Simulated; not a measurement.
# PIr2 as a strained film

These are results of an electronic-structure code, DFT PBE, scalar-relativistic, plane waves, PAW, not measurements. Settings: 420 eV cutoff, 10×10×6 k-mesh, Gaussian smearing of 0.10 eV, no spin polarisation.

Reference structure (relaxed):

```yaml
crystal:
  lattice:
    - [2.79296, 2.79296, 0.00000]
    - [-2.79296, 2.79296, 0.00000]
    - [0.00000, 0.00000, 5.58591]
  atoms:
    - { symbol: P, position: [0.00000, 0.00000, 0.00000] }
    - { symbol: P, position: [0.50000, 0.50000, 0.50000] }
    - { symbol: Ir, position: [0.00000, 0.50000, 0.75000] }
    - { symbol: Ir, position: [0.50000, 0.00000, 0.75000] }
    - { symbol: Ir, position: [0.50000, 0.00000, 0.25000] }
    - { symbol: Ir, position: [0.00000, 0.50000, 0.25000] }
```

The a-b plane is strained alike in both directions, as on a substrate, while c and the atoms relax within the symmetry that the strain leaves. Stress is positive in compression; energies are free energies at the smearing used, per atom. In a metal the modulus and the response of c depend on the k mesh and the smearing, and in simple metals such as Al they can be off by tens of per cent.

Spin–orbit coupling is left out, which can shift energies with elements as heavy as these.

```tsv
strain (%)	c (Å)	σ in plane (GPa)	ΔE (meV/atom)
-4.5	5.7326	35.36	135.47
-3.0	5.6737	22.33	58.73
-1.5	5.6238	10.70	14.67
+0.0	5.5859	0.28	0.00
+1.5	5.5477	-8.69	11.65
+3.0	5.5183	-16.46	46.58
+4.5	5.4923	-22.99	101.74
```

Question: Get the biaxial modulus twice, from the stresses and from the energies of the innermost pair.

Answer: From stress: M = −Δσ/Δε = (10.70 − (-8.69)) / 0.030 = 646 GPa. Two in-plane directions each store σε/2, so the energy density is Mε²: M = (mean ΔE)/(V ε²) = 13.16 meV / (14.525 Å³ × 0.015²) × 0.16022 GPa Å³/meV = 645 GPa. The two agree.

Question: How well does Mε², with M from the stresses, predict the outermost points?

Answer: 118.6 meV predicted against 135.5 computed at -4.5 %; 118.6 meV predicted against 101.7 computed at +4.5 %. Compression costs more than stretching, the usual sign of bonds that stiffen as they shorten.

Question: How does c respond, and up to what thickness can a film with 1 % or 2 % misfit stay coherent on a thick substrate?

Answer: c answers with ε_c = −0.45 ε. In an isotropic solid that ratio is 2ν/(1 − ν), so ν = r/(2 + r) = 0.19. A film of thickness h stores Mε²h per area, 64.6 mJ/m² per nm at 1 %. The Matthews–Blakeslee balance for pure edge misfit dislocations, h = b/(8πf(1 + ν)) × (ln(h/b) + 1), with b taken as the in-plane vector a = 3.95 Å, solved by iteration, gives 4.6 nm at f = 1 % and 1.6 nm at 2 %. This is an isotropic estimate in which the moduli cancel; the real Burgers vector, glide system, anisotropy and slow kinetics can shift it by a factor of a few, mostly upward.

Wall time of the runs with 6 atoms in the input, where recorded: PBE single point, 19 s; PBE cell relaxation (6 runs), 82 s to 2.1 min each. They ran on one thread (processor not recorded). This isn't a like-for-like benchmark. The program was a development build.
